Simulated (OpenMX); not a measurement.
# TaSe2 (R3m) in OpenMX: reference runs

Reference runs on TaSe2: the cell as given.

Program: OpenMX 3.8.5. These are calculated values, not measurements. Logs are shortened: lines on timing, memory, paths and dates and some standing lists are left out, and cuts for length are marked.

### Step 1. Starting point

It takes space group R3m (No. 160, trigonal). The conventional cell has a = 3.472 Å, b = 3.472 Å, c = 20.218 Å, α = 90.00°, β = 90.00°, γ = 120.00°. Around Ta (site symmetry 3m) lie 6 Se at 2.60 to 2.61 Å. Se (site symmetry 3m) has 3 Ta at 2.61 Å as nearest neighbours. Se (site symmetry 3m) is surrounded by 3 Ta at 2.60 Å.

Measurements of this composition are mostly on another form, of space group No. 194.

### Step 2. Single point, PBE

Contents of TaSe2.dat:

```
System.CurrrentDirectory             ./
System.Name                          TaSe2
DATA.PATH                            ./DFT_DATA13
level.of.stdout                      1
level.of.fileout                     1
Species.Number                       2
<Definition.of.Atomic.Species
  Ta  Ta7.0-s3p2d2f1         Ta_PBE13
  Se  Se7.0-s3p2d2           Se_PBE13
Definition.of.Atomic.Species>

Atoms.Number                         3
Atoms.SpeciesAndCoordinates.Unit     FRAC
<Atoms.SpeciesAndCoordinates
    1  Ta    0.9999379300    0.9999379300    0.9999379300   6.500  6.500
    2  Se    0.5841710600    0.5841710600    0.5841710600   3.000  3.000
    3  Se    0.7488910100    0.7488910100    0.7488910100   3.000  3.000
Atoms.SpeciesAndCoordinates>

Atoms.UnitVectors.Unit               Ang
<Atoms.UnitVectors
     1.7359040624    1.0022246777    6.7392678700
    -1.7359040624    1.0022246777    6.7392678700
     0.0000000000   -2.0044493554    6.7392678700
Atoms.UnitVectors>

scf.XcType                           GGA-PBE
scf.SpinPolarization                 off
scf.ElectronicTemperature            580.226
scf.energycutoff                     400.0
scf.maxIter                          100
scf.EigenvalueSolver                 band
scf.Kgrid                            9 9 9
scf.Mixing.Type                      rmm-diisk
scf.Init.Mixing.Weight               0.05
scf.Min.Mixing.Weight                0.001
scf.Max.Mixing.Weight                0.3
scf.Mixing.History                   25
scf.Mixing.StartPulay                8
scf.criterion                        1.0e-8
scf.stress.tensor                    on
MD.Type                              nomd
```

Potentials or basis: OpenMX 2013 PBE set, Ta7.0-s3p2d2f1, Se7.0-s3p2d2, grid cutoff 400 Ry.

Started as:

```
$ openmx TaSe2.dat -nt 1 > TaSe2.std
```

TaSe2.out:

```text
Required cutoff energy (Ryd) for 3D-grids = 400.0000
      Used cutoff energy (Ryd) for 3D-grids = 404.9809, 404.9809, 404.9809
  Num. of grids of a-, b-, and c-axes = 36, 36, 36

  Num.Grid1.    36
  Num.Grid2.    36
  Num.Grid3.    36

  Cell_Volume =    474.735040262763 (Bohr^3)
  GridVol     =      0.010175219484 (Bohr^3)
  Cell vectors (bohr) of the grid cell (gtv)
    gtv_a =  0.091121750567,  0.052609167218,  0.353760267720
    gtv_b = -0.091121750567,  0.052609167218,  0.353760267720
    gtv_c =  0.000000000000, -0.105218334436,  0.353760267720
    |gtv_a| =  0.369076177664
    |gtv_b| =  0.369076177664
    |gtv_c| =  0.369076177664

***********************************************************

***********************************************************
                  SCF history at MD= 1
***********************************************************

   SCF=   1  NormRD=  1.000000000000  Uele= -20.763758352666
   SCF=   2  NormRD=  0.560389558257  Uele= -20.833573217749
   SCF=   3  NormRD=  0.473189086573  Uele= -20.893282890241
   SCF=   4  NormRD=  0.281839748129  Uele= -21.037864419758
   SCF=   5  NormRD=  0.193375024047  Uele= -21.006681831452
   SCF=   6  NormRD=  0.134046254053  Uele= -21.004459588431
   SCF=   7  NormRD=  0.093992630333  Uele= -20.997452396473
   SCF=   8  NormRD=  0.066026707940  Uele= -20.994803629905
   SCF=   9  NormRD=  0.005361237398  Uele= -20.984669065047
   SCF=  10  NormRD=  0.006547210410  Uele= -20.992057022643
   SCF=  11  NormRD=  0.001223753791  Uele= -20.986050198221
   SCF=  12  NormRD=  0.000049540325  Uele= -20.986850149723
   SCF=  13  NormRD=  0.000009875024  Uele= -20.986842724436
   SCF=  14  NormRD=  0.000010571391  Uele= -20.986834491538
   SCF=  15  NormRD=  0.000002947505  Uele= -20.986835883300
   SCF=  16  NormRD=  0.000000057893  Uele= -20.986838065354
   SCF=  17  NormRD=  0.000000016703  Uele= -20.986838016992
   SCF=  18  NormRD=  0.000000003384  Uele= -20.986838010556

***********************************************************
        Total energy (Hartree) at MD = 1
***********************************************************

  Uele.        -20.986838010556

  Ukin.         24.160292543665
  UH0.        -797.822882127622
  UH1.           0.012763744743
  Una.         -36.134996349961
  Unl.           7.308283749146
  Uxc0.        -12.280039754388
  Uxc1.        -12.280039754388
  Ucore.       738.093323720013
  Uhub.          0.000000000000
  Ucs.           0.000000000000
  Uzs.           0.000000000000
  Uzo.           0.000000000000
[... 132 lines left out ...]
   sum over m      0.249243443  0.249243443   0.498486886   0.000000000
  s           2   -0.016430146 -0.016430146  -0.032860291   0.000000000
   sum over m     -0.016430146 -0.016430146  -0.032860291   0.000000000
   sum over m+mul  1.234404217  1.234404217   2.468808435   0.000000000
  px          0    0.998094060  0.998094060   1.996188120   0.000000000
  py          0    0.998094092  0.998094092   1.996188183   0.000000000
  pz          0    0.996179297  0.996179297   1.992358594   0.000000000
   sum over m      2.992367449  2.992367449   5.984734898   0.000000000
  px          1    0.100130966  0.100130966   0.200261931   0.000000000
  py          1    0.100130809  0.100130809   0.200261618   0.000000000
  pz          1    0.098070759  0.098070759   0.196141518   0.000000000
   sum over m      0.298332533  0.298332533   0.596665067   0.000000000
   sum over m+mul  3.290699982  3.290699982   6.581399965   0.000000000
  d3z^2-r^2   0    0.304333403  0.304333403   0.608666806   0.000000000
  dx^2-y^2    0    0.328282971  0.328282971   0.656565942   0.000000000
  dxy         0    0.328283198  0.328283198   0.656566395   0.000000000
  dxz         0    0.361610989  0.361610989   0.723221978   0.000000000
  dyz         0    0.361610966  0.361610966   0.723221932   0.000000000
   sum over m      1.684121527  1.684121527   3.368243053   0.000000000
  d3z^2-r^2   1   -0.023529170 -0.023529170  -0.047058339   0.000000000
  dx^2-y^2    1   -0.025391312 -0.025391312  -0.050782625   0.000000000
  dxy         1   -0.025391366 -0.025391366  -0.050782732   0.000000000
  dxz         1   -0.026375750 -0.026375750  -0.052751501   0.000000000
  dyz         1   -0.026375873 -0.026375873  -0.052751747   0.000000000
   sum over m     -0.127063472 -0.127063472  -0.254126943   0.000000000
   sum over m+mul  1.557058055  1.557058055   3.114116110   0.000000000
  f5z^2-3r^2  0    0.020352689  0.020352689   0.040705378   0.000000000
  f5xz^2-xr^2 0    0.026091581  0.026091581   0.052183163   0.000000000
  f5yz^2-yr^2 0    0.026091585  0.026091585   0.052183169   0.000000000
  fzx^2-zy^2  0    0.028514198  0.028514198   0.057028395   0.000000000
  fxyz        0    0.028514164  0.028514164   0.057028328   0.000000000
  fx^3-3*xy^2 0    0.024297347  0.024297347   0.048594694   0.000000000
  f3yx^2-y^3  0    0.016879341  0.016879341   0.033758683   0.000000000
   sum over m      0.170740904  0.170740904   0.341481809   0.000000000
   sum over m+mul  0.170740904  0.170740904   0.341481809   0.000000000

    2   Se          Up spin      Down spin     Sum           Diff
            multiple
  s           0    0.953427968  0.953427968   1.906855935   0.000000000
   sum over m      0.953427968  0.953427968   1.906855935   0.000000000
  s           1    0.003378342  0.003378342   0.006756683   0.000000000
   sum over m      0.003378342  0.003378342   0.006756683   0.000000000
  s           2    0.001514818  0.001514818   0.003029636   0.000000000
   sum over m      0.001514818  0.001514818   0.003029636   0.000000000
   sum over m+mul  0.958321127  0.958321127   1.916642254   0.000000000
  px          0    0.673006001  0.673006001   1.346012001   0.000000000
  py          0    0.673005936  0.673005936   1.346011873   0.000000000
  pz          0    0.709574227  0.709574227   1.419148455   0.000000000
   sum over m      2.055586164  2.055586164   4.111172328   0.000000000
  px          1    0.005298336  0.005298336   0.010596671   0.000000000
[... 36 lines left out ...]
  d3z^2-r^2   0    0.020590320  0.020590320   0.041180640   0.000000000
  dx^2-y^2    0    0.020195077  0.020195077   0.040390154   0.000000000
  dxy         0    0.020195123  0.020195123   0.040390247   0.000000000
  dxz         0    0.018581549  0.018581549   0.037163099   0.000000000
  dyz         0    0.018581539  0.018581539   0.037163079   0.000000000
   sum over m      0.098143609  0.098143609   0.196287218   0.000000000
  d3z^2-r^2   1   -0.001906449 -0.001906449  -0.003812898   0.000000000
  dx^2-y^2    1   -0.004472106 -0.004472106  -0.008944211   0.000000000
  dxy         1   -0.004472068 -0.004472068  -0.008944136   0.000000000
  dxz         1    0.002242752  0.002242752   0.004485503   0.000000000
  dyz         1    0.002242770  0.002242770   0.004485540   0.000000000
   sum over m     -0.006365101 -0.006365101  -0.012730203   0.000000000
   sum over m+mul  0.091778508  0.091778508   0.183557015   0.000000000

***********************************************************
       xyz-coordinates (Ang) and forces (Hartree/Bohr)
***********************************************************

<coordinates.forces
  3
    1    Ta    -0.00000   0.00000  20.21655  -0.000000004982  0.000056858566 -0.000692203471
    2    Se     0.00000  -0.00000  11.81066   0.000000029201 -0.000028941717 -0.004360804402
    3    Se    -0.00000  -0.00000  15.14093  -0.000000024228 -0.000027917553  0.005103748615
coordinates.forces>

***********************************************************
       Fractional coordinates of the final structure
***********************************************************

     1     Ta     0.99993793000000   0.99993793000000   0.99993793000000
     2     Se     0.58417106000000   0.58417106000000   0.58417106000000
     3     Se     0.74889101000000   0.74889101000000   0.74889101000000
```

Wall time 2 min (1 thread of Arm Neoverse V2, shared host); peak memory 0.63 GiB.

Results:

* Free energy: -2420.2917 eV
* Pressure: 2.4 GPa
* Largest force: 0.262 eV/Å
* Band gap on the k mesh: none (metal or under the smearing width)
* Mulliken charges: Ta +0.49; Se -0.24, -0.25 e

Forces on the atoms (eV/Å):
```
Ta   0.000  0.003 -0.036
Se   0.000 -0.001 -0.224
Se   0.000 -0.001  0.262
```

Caveat: Mulliken charges move with the basis; the basis of atomic orbitals isn't converged, which shifts pressures, moduli and gaps. Spin-orbit coupling is left out, which matters for the levels of Ta.
